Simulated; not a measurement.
# CaH12Cl2O6: do the settings matter for the field gradients?

Cell: a refined structure from the COD whose atoms were relaxed with PBE, the cell held.

Space group P321 (No. 150); a = 7.8760, c = 3.9540 Å, γ = 120.00°.

```csv
site,Wyckoff,site symmetry,x,y,z
Ca,1a,32.,0.0000,0.0000,0.0000
H2,6g,1,0.7654,0.1137,0.5182
H8,6g,1,0.4359,0.1003,0.0992
Cl,2d,3..,0.6667,0.3333,0.4030
O16,3f,.2.,0.7852,0.0000,0.5000
O19,3e,.2.,0.3110,0.0000,0.0000
```

One atom of each set is listed.

Reference run. All values are calculated (DFT, PBE, plane waves and PAW, scalar-relativistic, 420 eV cutoff, Γ-centred 3×3×5 k-points, Fermi–Dirac smearing 0.02 eV), not measured.

**Question.** The input is changed as follows: `kpoints.mp_grid.shift`: not typed → [0.5, 0.5, 0.5]; `magnetization`: not typed → {spin_polarized: true}. What happens to V_zz (10²¹ V/m²) and η?

**Answer.** 

```
site  V_zz reference  η reference  V_zz changed  η changed
  Ca            0.46         0.00          0.46       0.00
  H2            3.56         0.11          3.56       0.11
  H8            3.57         0.14          3.57       0.14
  Cl           -3.26         0.00         -3.26       0.00
 O16          -13.33         0.78        -13.33       0.78
 O19          -14.83         0.71        -14.83       0.71
```

All printed values agree. New warnings: no starting moments, symmetry narrowed by mesh.

On the reference run: The lattice is static: at room temperature water may turn and average the couplings of its hydrogen.

Cost: of two timed runs behind this (inputs of 21 atoms), the shorter needed 16 s of wall time and the longer 26 s, on one thread of AMD EPYC 9R45 (Zen 5). Launch command: `dft run input.yaml --threads 1 --pin off --max-ram 3072MiB --backend cpu --events-out ev --progress --plain --runs-dir out`. The hosts were shared, so the times are rough. The program was a development build.
